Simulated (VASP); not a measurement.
Runs of VASP 6.6.1 on Al2O3. Symmetry: R-3, No. 148, trigonal system. The conventional cell has a = 4.798 Å, b = 4.798 Å, c = 13.388 Å, α = 90.00°, β = 90.00°, γ = 120.00°. Al (site symmetry 3) has 6 O at 1.83 to 2.00 Å as nearest neighbours. Around Al (site symmetry -3) lie 6 O at 1.92 Å. Al (site symmetry -3) is surrounded by 6 O at 1.91 Å. O (site symmetry 1) has 4 Al at 1.83 to 2.00 Å as nearest neighbours. Measurements of this composition are mostly on another form, of space group No. 167.

| task | level | cell | cutoff (eV) | gap on the mesh (eV) | pressure (GPa) | relaxed volume (Å³/atom) | largest force (eV/Å) |
| --- | --- | --- | --- | --- | --- | --- | --- |
| band structure | BLYP | as given | 520 | 6.31 | 12.2 | - | 0.24 |
| relaxation of cell and atoms | optB88-vdW | relaxed | 600 | 5.92 | 0.0 | (d) | 0.02 |
| relaxation of cell and atoms | revPBE | relaxed | 600 | (c) | 0.0 | 9.35 | 0.01 |
| relaxation of cell and atoms | optPBE-vdW | relaxed | 600 | (a) | -0.1 | (b) | 0.01 |
| band structure | revPBE | as given | 520 | 6.17 | - | - | - |
| relaxation of cell and atoms | rev-vdW-DF2 | relaxed | 600 | 5.86 | 0.0 | 9.07 | 0.01 |

Alike in all rows: potentials or basis VASP PAW PBE potentials, release 64 (Al, O); no spin polarisation; k mesh 7 × 7 × 7; smearing fermi-dirac 0.05 eV.

Problem. Estimate the missing entries.

Solution. (a) 5.82; (b) 9.21; (c) 5.60; (d) 9.10.

Caveats: the PAW data sets were made with another functional, which shifts forces and pressure a little; an odd mesh through Γ misses points on the zone boundary, where band edges often lie (some runs).

Wall time of the runs with 10 atoms in the input: revPBE band structure, 10 min; optB88-vdW cell relaxation, 11 min; BLYP band structure, 12 min; optPBE-vdW cell relaxation, 19 min; rev-vdW-DF2 cell relaxation, 21 min; revPBE cell relaxation, 27 min. They ran on one MPI rank of Intel Xeon 6975P-C (Granite Rapids) or Intel Xeon Platinum 8175M (Skylake/Cascade Lake). Launch command: `mpirun -np 1 vasp_std > vasp.out`. Each time covers all that its run computed. The hosts were shared, so the times are rough.
